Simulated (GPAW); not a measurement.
The system is Sc.

```
Sc
1.0
     3.30900    0.00000    0.00000
    -1.65450    2.86568    0.00000
     0.00000    0.00000    5.27330
Sc
2
Direct
  0.66667 0.33333 0.75000
  0.33333 0.66667 0.25000
```

* Program: GPAW 26.7.0
* Task: relaxation of cell and atoms
* Functional: PBEsol
* Dispersion: D3(BJ)
* Potentials or basis: PAW data sets generated in the run's folder for this functional
* Cutoff: 600 eV
* Basis: pw
* k mesh: 7 × 7 × 4
* Occupations: fermi-dirac, width 0.05 eV
* Spin: no spin polarisation

At the start: pressure -5.6 GPa; volume 25.00 Å³/atom.

Problem. How do energy, volume and symmetry change on relaxing?

Solution. Over 7 steps the energy falls by 53.5 meV/atom and the volume is 22.46 Å³/atom (-10.2 %); space group P6_3/mmc (No. 194, to 0.05 Å).

Step by step:
| step | energy change (eV) | largest force (eV/Å) | pressure (GPa) | volume (Å³) |
| --- | --- | --- | --- | --- |
| 1 | 0.0000 | 0.0000 | -5.59 | 50.00 |
| 2 | -0.0319 | 0.0002 | -4.77 | 49.08 |
| 3 | -0.1047 | 0.0002 | 0.70 | 44.43 |
| 4 | -0.1056 | 0.0003 | 0.08 | 44.86 |
| 5 | -0.1059 | 0.0003 | 0.01 | 44.91 |
| 6 | -0.1069 | 0.0004 | -0.10 | 44.98 |
| 7 | -0.1070 | 0.0008 | -0.03 | 44.92 |

Final structure:
```xyz
2
Lattice="3.2248 0.0000 0.0000 -1.6124 2.7927 0.0000 0.0000 0.0000 4.9879" Properties=species:S:1:pos:R:3 pbc="T T T"
Sc    1.6124    0.9309    3.7409
Sc    0.0000    1.8618    1.2470
```

Caveat: the real-space grid changes only in steps as the cell moves; the volume moved by -10 % from the deposited cell, more than functionals usually miss; pairwise dispersion overbinds metals, which lowers pressure and volume.

The PBEsol+D3(BJ) cell relaxation behind this (2 atoms in its input) took 95 s of wall time on one thread of Arm Neoverse V1. The host was shared with other jobs, which can slow a run.
